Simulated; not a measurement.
A crystal relaxed with r2SCAN+rVV10 in a PAW code has space group C2/m (No. 12) and a = 14.600 Å, b = 4.024 Å, c = 9.973 Å, β = 94.9°.

```csv
atom,site,x,y,z
Xx,4i,0.5348,0.5000,0.2880
Xx,4i,0.7789,0.0000,0.3366
Xx,4i,0.8719,0.5000,0.0322
As,4i,0.7048,0.5000,0.1416
As,4i,0.6179,0.0000,0.4395
```

The r2SCAN gap is indirect, 0.54 eV (C₂–Y₂ (0.61 of the way from C₂) to M₂), below the direct gap of 0.66 eV at A–Γ (0.40 of the way from A). The HSE06 gap is indirect, 0.77 eV (C₂–Y₂ (0.61 of the way from C₂) to M₂), below the direct gap of 0.88 eV at A–Γ (0.40 of the way from A). With PBE the valence top lies at C₂–Y₂ (0.60 of the way from C₂) and the conduction bottom at M₂, 0.42 eV higher; the smallest vertical gap, at A–Γ (0.40 of the way from A), is 0.52 eV. Meshes: r2SCAN 6×6×4, HSE06 4×4×2, PBE 6×6×4.

**Question.** Which element is Xx?
A. S
B. Se
C. O
D. Te

**Answer.** D. Xx is Te: As₂Te₃ (started from an entry of an open crystallographic database). Te has 3 As at 2.74–2.99 Å; Te has 3 As at 2.64–2.94 Å; Te has 3 As at 2.76–2.82 Å; As has 6 Te at 2.76–2.99 Å; As has 3 Te at 2.64–2.74 Å.

No spin polarisation and no zero-point or thermal motion.

No spin-orbit coupling is included; it can move band edges with weight on the heavy atoms by tenths of an eV.

Where an edge lies off the special points, it is a point of the mesh or the k point where a search put PBE's edge or least direct gap, reused for the other functionals, whose own edges may lie a little apart; PBE's own value is read along its path and can be a few hundredths of an eV high.

The meshes of the hybrids are coarse, so their gaps aren't converged to the digits shown.

Run times: 7 timed runs behind this (inputs of 10 atoms) took 19 s to 6.3 min of wall time each (median 50 s), on 4 threads of Intel Xeon Platinum 8488C (Sapphire Rapids). Among them: PBE band structure, 21 s; r2SCAN single point, 30 s; r2SCAN+rVV10 relaxation, 4.3 min; HSE06 single point, 5.7 min. This isn't a like-for-like benchmark. The hosts were shared, so the times are rough. The program was a development build.
